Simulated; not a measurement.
# A series in volume per atom on ScAs

All results are calculated. Periodic Kohn-Sham DFT of a crystal at fixed atoms; pressure and stress are positive in compression; the energy is the free energy less that of spherical unpolarised free atoms; site moments are those in the method's own spheres, positive along +z.

Cell of the first row (space group Fm-3m, No. 225):
```
ScAs
1.0
      0.0000     2.6875     2.6875
      2.6875     0.0000     2.6875
      2.6875     2.6875     0.0000
Sc As
1 1
Direct
  0.00000 0.00000 0.00000
  0.50000 0.50000 0.50000
```

Settings of every row: method all-electron PAW; functional LDA; relativity scalar; k mesh 10x10x10; filling fermi-dirac; smearing width 0.03 eV; nucleus gaussian.

Atom start moment: 0 on all atoms.

```
row  volume per atom (Å³)  pressure (GPa)
  1                19.411          -1.171
  2                19.824          -3.071
  3                20.237          -4.775
  4                20.443          -5.562
  5                 20.65          -6.306
  6                20.856               ?
  7                21.063          -7.681
  8                21.476          -8.916
  9                21.889         -10.024
```

Question: what pressure should row 6 give?

Worked fit of pressure. Take u = (V_r/V)^(2/3) − 1 with V_r = 20.547 Å³ an atom, which is twice the finite (Eulerian) strain; such expansions in the strain, on which the Birch-Murnaghan equation of state is built, carry the rest volume and the bulk modulus. The shown rows have u = 0.03864, 0.02417, 0.01019, 0.00339, -0.00333, -0.0164, -0.02905, -0.0413. Least squares give pressure = −5.9405 + 111.122 × u + 307.88 × u² + 277 × u³ GPa; a parabola predicts inner rows, each left out in turn, worse (root mean square 0.0045 against 0.0013 GPa). The rows lie off it by 0.000, 0.000, 0.001, -0.002, 0.001, 0.000, 0.000, 0.000. The withheld row has u = -0.0099, so the fit gives −5.9405 + 111.122 × (-0.0099) + 307.88 × (-0.0099)² + 277 × (-0.0099)³ = -7.011 GPa.

The calculation gave -7.012 GPa. The fit lies 0.001 GPa (0.011 % of the column's range) above it, one unit of the last digit.

Cost: 9 timed runs behind this (inputs of 2 atoms) needed 7 to 14 s of wall time each (median 7.6 s), on one thread of Arm Neoverse V2. Launch command: `dft run input.yaml --threads 1 --pin off --max-ram 3072MiB --backend cpu --events-out ev --progress --plain --runs-dir out`. The hosts were shared, so the times are rough. The program was a development build.
